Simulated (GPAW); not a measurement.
# ErSe (Fm-3m) in GPAW: equation of state

How stiff is ErSe in PBE, and what volume does it want? The cell is scaled to several volumes.

All numbers are computed with GPAW 26.7.0; they aren't measurements. Logs are shortened: lines on timing, memory, paths and dates and some standing lists are left out, and cuts for length are marked. The log counts tension as positive stress, the text compression.

## Step 1: The crystal as given

The structure is cubic, space group Fm-3m (No. 225). The conventional cell has a = 5.675 Å, b = 5.675 Å, c = 5.675 Å, α = 90.00°, β = 90.00°, γ = 90.00°. Er (site symmetry m-3m) is surrounded by 6 Se at 2.84 Å. Around Se (site symmetry m-3m) lie 6 Er at 2.84 Å.

The cell comes from a database or a generator and needn't be the stable form of this composition.

## Step 2: Equation of state, PBE, collinear spin, ferromagnetic start

Contents of run.py:

```python
from ase.eos import EquationOfState
from ase.io import Trajectory, read
from ase.units import GPa
from gpaw import GPAW, PW

atoms = read('ErSe.xyz')
atoms.set_initial_magnetic_moments([3.0, 0.0])

traj = Trajectory('eos.traj', 'w')
volumes, energies = [], []
for x in [0.94, 0.96, 0.98, 1.0, 1.02, 1.04, 1.06]:
    a = atoms.copy()
    a.set_cell(atoms.cell * x**(1 / 3), scale_atoms=True)
    calc = GPAW(mode=PW(800),
                xc='PBE',
                kpts={'size': (8, 8, 8), 'gamma': True},
                occupations={'name': 'fermi-dirac', 'width': 0.05},
                nbands=28,
                convergence={'density': 1e-05, 'energy': 1e-05},
                maxiter=150,
                txt=f'eos-{x:.2f}.txt')
    a.calc = calc
    energies.append(a.get_potential_energy(force_consistent=True))
    volumes.append(a.get_volume())
    p = -a.get_stress()[:3].mean() / GPa
    calc.write(f'eos-{x:.2f}.gpw')
    traj.write(a)
    print(f'{x:.2f} {volumes[-1]:10.4f} A^3 {energies[-1]:14.6f} eV {p:9.3f} GPa', flush=True)

v0, e0, B = EquationOfState(volumes, energies, eos='birchmurnaghan').fit()
print(f'V0 = {v0:.4f} A^3, E0 = {e0:.6f} eV, B0 = {B / GPa:.2f} GPa')
```

Contents of ErSe.xyz:

```xyz
2
Lattice="0.0000000000 2.8374238448 2.8374238448 2.8374238448 0.0000000000 2.8374238448 2.8374238448 2.8374238448 0.0000000000" Properties=species:S:1:pos:R:3 pbc="T T T"
Er     0.0000000000      0.0000000000      0.0000000000
Se     2.8374238448      2.8374238448      2.8374238448
```

Potentials or basis: GPAW PAW data sets (gpaw-data 1.2.1), pw.

Started as:

```console
$ OMP_NUM_THREADS=1 python run.py
```

Output:

```text
__  _  _
 | _ |_)|_||  |
 |__||  | ||/\| - 26.7.0

Input parameters:
  mode=PW(ecut=800.0),
  convergence={'density': 1e-05, 'energy': 1e-05},
  kpts=MonkhorstPack(size=(8, 8, 8), gamma=True),
  maxiter=150,
  nbands=28,
  occupations=Occupations(name='fermi-dirac', width=0.05),
  xc=XC(name='PBE')

Diagonalizing LCAO Hamiltonian
Converting LCAO to pw mode

                Se

       Er

Atoms  # Å, Bohr magnetons
|   | symbol |        x |        y |        z |    initial magnetic moments |
|---|--------|----------|----------|----------|-----------------------------|
| 0 |     Er | 0.000000 | 0.000000 | 0.000000 | ( 0.0000,  0.0000,  3.0000) |
| 1 |     Se | 2.779501 | 2.779501 | 2.779501 | ( 0.0000,  0.0000,  0.0000) |

Unit cell  # Å
| periodic |        x |        y |        z |  lengths |    angles |
|----------|----------|----------|----------|----------|-----------|
|      yes | 0.000000 | 2.779501 | 2.779501 | 3.930808 | 60.000000 |
|      yes | 2.779501 | 0.000000 | 2.779501 | 3.930808 | 60.000000 |
|      yes | 2.779501 | 2.779501 | 0.000000 | 3.930808 | 60.000000 |

Number of symmetries: 48
Symmetry operations  # r_c * U_cc + t_c -> r_c
|    | kind |            matrix            |
|----|------|------------------------------|
|  0 |  σ   |  1, 0, 0,  1, 0,-1,  1,-1, 0 |
|  1 |  C2  |  1, 0, 0,  1,-1, 0,  1, 0,-1 |
|  2 |  E   |  1, 0, 0,  0, 1, 0,  0, 0, 1 |
|  3 |  σ   |  1, 0, 0,  0, 0, 1,  0, 1, 0 |
|  4 |  C4  |  1, 0,-1,  1, 0, 0,  1,-1, 0 |
|  5 |  S6  |  1, 0,-1,  1,-1, 0,  1, 0, 0 |
|  6 |  σ   |  1, 0,-1,  0, 1,-1,  0, 0,-1 |
|  7 |  C3  |  1, 0,-1,  0, 0,-1,  0, 1,-1 |
|  8 |  S6  |  1,-1, 0,  1, 0, 0,  1, 0,-1 |
|  9 |  C4  |  1,-1, 0,  1, 0,-1,  1, 0, 0 |
| 10 |  C3  |  1,-1, 0,  0,-1, 1,  0,-1, 0 |
| 11 |  σ   |  1,-1, 0,  0,-1, 0,  0,-1, 1 |
| 12 |  σ   |  0, 1, 0,  1, 0, 0,  0, 0, 1 |
| 13 |  C4  |  0, 1, 0,  0, 1,-1, -1, 1, 0 |
| 14 |  C3  |  0, 1, 0,  0, 0, 1,  1, 0, 0 |
| 15 |  S6  |  0, 1, 0, -1, 1, 0,  0, 1,-1 |
| 16 |  C2  |  0, 1,-1,  1, 0,-1,  0, 0,-1 |
| 17 |  σ   |  0, 1,-1,  0, 1, 0, -1, 1, 0 |
| 18 |  S4  |  0, 1,-1,  0, 0,-1,  1, 0,-1 |
| 19 |  C4  |  0, 1,-1, -1, 1, 0,  0, 1, 0 |
| 20 |  C3  |  0, 0, 1,  1, 0, 0,  0, 1, 0 |
| 21 |  σ   |  0, 0, 1,  0, 1, 0,  1, 0, 0 |
| 22 |  S6  |  0, 0, 1,  0,-1, 1, -1, 0, 1 |
| 23 |  C4  |  0, 0, 1, -1, 0, 1,  0,-1, 1 |
| 24 |  S4  |  0, 0,-1,  1, 0,-1,  0, 1,-1 |
| 25 |  C3  |  0, 0,-1,  0, 1,-1,  1, 0,-1 |
| 26 |  C2  |  0, 0,-1,  0,-1, 0, -1, 0, 0 |
| 27 |  S6  |  0, 0,-1, -1, 0, 0,  0,-1, 0 |
| 28 |  S4  |  0,-1, 1,  1,-1, 0,  0,-1, 0 |
| 29 |  C4  |  0,-1, 1,  0, 0, 1, -1, 0, 1 |
| 30 |  C2  |  0,-1, 1,  0,-1, 0,  1,-1, 0 |
| 31 |  σ   |  0,-1, 1, -1, 0, 1,  0, 0, 1 |
| 32 |  C3  |  0,-1, 0,  1,-1, 0,  0,-1, 1 |
| 33 |  S6  |  0,-1, 0,  0, 0,-1, -1, 0, 0 |
| 34 |  S4  |  0,-1, 0,  0,-1, 1,  1,-1, 0 |
| 35 |  C2  |  0,-1, 0, -1, 0, 0,  0, 0,-1 |
| 36 |  C2  | -1, 1, 0,  0, 1, 0,  0, 1,-1 |
| 37 |  S6  | -1, 1, 0,  0, 1,-1,  0, 1, 0 |
| 38 |  S4  | -1, 1, 0, -1, 0, 1, -1, 0, 0 |
| 39 |  C3  | -1, 1, 0, -1, 0, 0, -1, 0, 1 |
| 40 |  S6  | -1, 0, 1,  0, 0, 1,  0,-1, 1 |
| 41 |  C2  | -1, 0, 1,  0,-1, 1,  0, 0, 1 |
| 42 |  C3  | -1, 0, 1, -1, 1, 0, -1, 0, 0 |
| 43 |  S4  | -1, 0, 1, -1, 0, 0, -1, 1, 0 |
| 44 |  C2  | -1, 0, 0,  0, 0,-1,  0,-1, 0 |
| 45 |  i   | -1, 0, 0,  0,-1, 0,  0, 0,-1 |
| 46 |  σ   | -1, 0, 0, -1, 1, 0, -1, 0, 1 |
| 47 |  C2  | -1, 0, 0, -1, 0, 1, -1, 1, 0 |

BZ-sampling:
  Number of BZ points: 512
  Number of IBZ points: 29

  Monkhorst-Pack size: [8, 8, 8]
  Monkhorst-Pack shift: [0.0625, 0.0625, 0.0625]

K-points  # in reciprocal-cell coordinates
|     |                                coordinates |     weight |
|-----|--------------------------------------------|------------|
|   0 | (  0.00000000,   0.00000000,   0.00000000) | 0.00195312 |
|   1 | (  0.12500000,   0.12500000,   0.00000000) | 0.01171875 |
|   2 | (  0.12500000,   0.12500000,   0.12500000) | 0.01562500 |
|   3 | (  0.25000000,   0.12500000,   0.12500000) | 0.02343750 |
|   4 | (  0.25000000,   0.25000000,   0.00000000) | 0.01171875 |
|   5 | (  0.25000000,   0.25000000,   0.12500000) | 0.04687500 |
|   6 | (  0.25000000,   0.25000000,   0.25000000) | 0.01562500 |
|   7 | (  0.37500000,   0.25000000,  -0.37500000) | 0.04687500 |
|   8 | (  0.37500000,   0.25000000,   0.12500000) | 0.04687500 |
|   9 | (  0.37500000,   0.25000000,   0.25000000) | 0.04687500 |
| ... |                                            |            |
|  28 | (  0.50000000,   0.50000000,   0.50000000) | 0.00781250 |

Plane wave coefficients: 2229
Cutoff: 800.0 eV

Spin-components: 2 (collinear spins)
Bands:           28
Projectors:      13
Spin-degeneracy: 1
Datatype:        complex128

Density:
  Valence electrons: 28.0
  Components: 2
  Grid points: [27 27 27]
  Charge: 0.0  # |e|

Potential:
  Grid points: [27 27 27]

species:
  Er:
    name:    Erbium
    Z:       68.0
    valence: 22
    core:    46
    charge:  0.0  # [|e|]
    compensation charges:
      type: gauss
      rc: 0.35  # [Å]
      lmax: 2
    cutoffs:
      filter: 1.16  # [Å]
      core: 1.71  # [Å]
    projectors
    | kind |    occ | energy [eV] | rcut [Å] |
    |------|--------|-------------|----------|
    |   5s |  2.000 |     -51.863 |    1.164 |
    |   6s |  2.000 |      -3.832 |    1.164 |
    |   5p |  6.000 |     -26.385 |    1.164 |
    |   6p |  0.000 |      -1.134 |    1.164 |
    |   5d |  0.000 |      -0.915 |    1.164 |
    |   4f | 12.000 |      -3.131 |    1.164 |
    |    d |        |      26.296 |    1.164 |
    |    f |        |      24.080 |    1.164 |

    Using partial waves for Er as LCAO basis

  Se:
    name:    Selenium
    Z:       34.0
    valence: 6
    core:    28
    charge:  0.0  # [|e|]
    compensation charges:
      type: gauss
      rc: 0.27  # [Å]
      lmax: 2
    cutoffs:
      filter: 1.77  # [Å]
      core: 2.67  # [Å]
    projectors
    | kind |    occ | energy [eV] | rcut [Å] |
    |------|--------|-------------|----------|
    |   4s |  2.000 |     -17.277 |    0.847 |
    |   4p |  4.000 |      -6.512 |    1.005 |
    |    s |        |       9.935 |    0.847 |
    |    p |        |      20.699 |    1.005 |
    |    d |        |       0.000 |    0.847 |

    Using partial waves for Se as LCAO basis

Reference energy: -422200.361837  # eV

eigensolver:
  PPCG
  Converge bands: occupied
  niter=2

density mixing:
  MSR1-Mixer
  Pratt-step length: 0.05
  Maximum mixing coefficient: 0.75
  Old densities: 10
  SVD Regularization: 0.005
  Good broyden scale: 1.0
  Trust region scale: 1.0
  Backstep threshold: 4.0
  History deletion threshold: 6.0
  Fourier metric: weight=20.0, sigma=0.015

occupation numbers:
  Fermi-Dirac:
    width: 0.0500  # eV

poisson solver:
  ecut: 6400.0  # eV

xc functional:
[... 7 lines left out ...]

SCF iterations
|iter     | |      energy | eigst |  dens |  magmom |
|---------|-|-------------|-------|-------|---------|
|iter:   1| |  -19.453194 | -0.17 |       |  +2.8274|
|iter:   2| |  -11.017861 | -1.19 | -0.52 |  +2.7025|
|iter:   3| |   -9.888996 | -1.71 | -1.01 |  +2.6439|
|iter:   4| |  -10.197982 | -1.25 | -1.18 |  +2.4865|
|iter:   5| |   -9.591486 | -1.82 | -1.01 |  +2.5274|
|iter:   6| |   -9.653440 | -2.92 | -1.50 |  +2.4063|
|iter:   7| |   -9.614970 | -2.76 | -1.50 |  +2.2473|
|iter:   8| |   -9.610690 | -3.59 | -2.10 |  +2.2251|
|iter:   9| |   -9.610636 | -5.09 | -2.62 |  +2.2226|
|iter:  10| |   -9.610543c| -5.39 | -2.75 |  +2.2237|
|iter:  11| |   -9.610625c| -5.63 | -3.05 |  +2.2227|
|iter:  12| |   -9.610600c| -5.72 | -3.13 |  +2.2203|
|iter:  13| |   -9.610676c| -7.16 | -3.98 |  +2.2201|
|iter:  14| |   -9.610618c| -7.82c| -4.09 |  +2.2200|
|iter:  15| |   -9.610621c| -7.85c| -4.57 |  +2.2198|
|iter:  16| |   -9.610620c| -7.98c| -5.07c|  +2.2197|

Converged in 16 steps
Energy contributions relative to reference atoms: (reference = -422200.361837)

Energy contributions:
  Kinetic:         -25.229733
  Coulomb:          24.468596
  Zero:              0.610015
  External:          0.000000
  Xc:               -9.381102
  Entropy:          -0.156794
  Spinorbit:         0.000000
  ----------------------------
  Free energy:      -9.689017
  Extrapolated:     -9.610620

dipole moment: (-27.468738, -27.468738, -27.468738)  # |e|*Ang

Total magnetic moment: (0.000000, 0.000000, 2.219688)

Local magnetic moments
|        x |        y |        z |
|----------|----------|----------|
| 0.000000 | 0.000000 | 2.295804 |  # Er   0
| 0.000000 | 0.000000 | 0.006554 |  # Se   1

Fermi level: 10.534
Eigenvalues  # (at kpt = [0.000, 0.000, 0.000])
| band index |      eig [eV] | occ [0-1] |      eig [eV] | occ [0-1] |
|------------|---------------|-----------|---------------|-----------|
|          0 |       -38.525 |     1.000 |       -37.543 |     1.000 |
|        ... |               |           |               |           |
|          4 |        -4.356 |     1.000 |        -4.355 |     1.000 |
|          5 |         7.602 |     1.000 |         7.980 |     1.000 |
|          6 |         7.602 |     1.000 |         7.980 |     1.000 |
|          7 |         7.602 |     1.000 |         7.980 |     1.000 |
|          8 |         8.602 |     1.000 |        10.355 |     0.973 |
|          9 |         8.745 |     1.000 |        10.548 |     0.431 |
[... 8 lines left out ...]
|         18 |        12.476 |     0.000 |        12.411 |     0.000 |
|         19 |        12.699 |     0.000 |        12.826 |     0.000 |
|        ... |               |           |               |           |
|         27 |        26.694 |     0.000 |        26.770 |     0.000 |

No gap
No difference between direct/indirect transitions

Stress tensor  # eV/Ang^3
|         x |         y |         z |
|-----------|-----------|-----------|
| -0.074942 | -0.000000 | -0.000000 |
| -0.000000 | -0.074942 |  0.000000 |
| -0.000000 |  0.000000 | -0.074942 |

# Writing to eos-0.94.gpw (mode='')
```

Wall time 12 min (1 thread of Intel Xeon Platinum 8488C (Sapphire Rapids), shared host); peak memory 0.51 GiB.

Results:

```
Equilibrium volume : 25.17 Å³/atom (rough: see the caveat)
Bulk modulus       : 53 GPa (rough)
```

Energy against volume, from the lowest point:
```csv
volume (Å³/atom),energy (meV/atom)
21.473,114.08
21.930,82.63
22.387,56.85
22.844,36.16
23.301,20.07
23.758,8.16
24.215,0.00
```

Caveat: one-centre terms of the f shell are cut off; the magnetic or orbital state may not be the lowest; the minimum lies near or beyond the end of the volumes run; spin-orbit coupling is left out, which moves the levels of the heavy elements; without U or exact exchange the f levels are misplaced, which can close gaps and shift moments and volumes. The state reached can hang on the start; a lower one may exist.
